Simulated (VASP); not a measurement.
NbC, 16 atoms in the cell. The typed cell holds 16 atoms: a = 6.423 Å, b = 6.423 Å, c = 6.423 Å, α = 60.00°, β = 60.00°, γ = 60.00°. 

| Item | Value |
| --- | --- |
| Program | VASP 6.6.1 |
| Task | single point |
| Functional | PBEsol |
| Potentials or basis | VASP PAW PBE potentials, release 64 (Nb_sv, C) |
| Cutoff | 520 eV |
| k mesh | 2 × 2 × 2, shifted |
| Occupations | fermi-dirac, width 0.2241 eV |
| Spin | no spin polarisation |
| Dipole correction | no |
| Further INCAR settings | LREAL = Auto; ALGO = Fast; EDIFF = 1e-07; NBANDS = 82 |

Potentials or basis: VASP PAW PBE potentials, release 64 (Nb_sv, C).

Command:

```bash
$ cat potpaw_PBE.64/Nb_sv/POTCAR potpaw_PBE.64/C/POTCAR > POTCAR
$ mpirun -np 1 vasp_std > vasp.out
```

Hardware: 1 thread of Intel(R) Xeon(R) 6975P-C (Granite Rapids), on a shared host.

Estimate the wall time of this run.

Wall time 17 min on 1 thread of Intel(R) Xeon(R) 6975P-C (Granite Rapids), on a shared host, peak memory 0.42 GiB. Counts: scf iterations 78, k points 16.
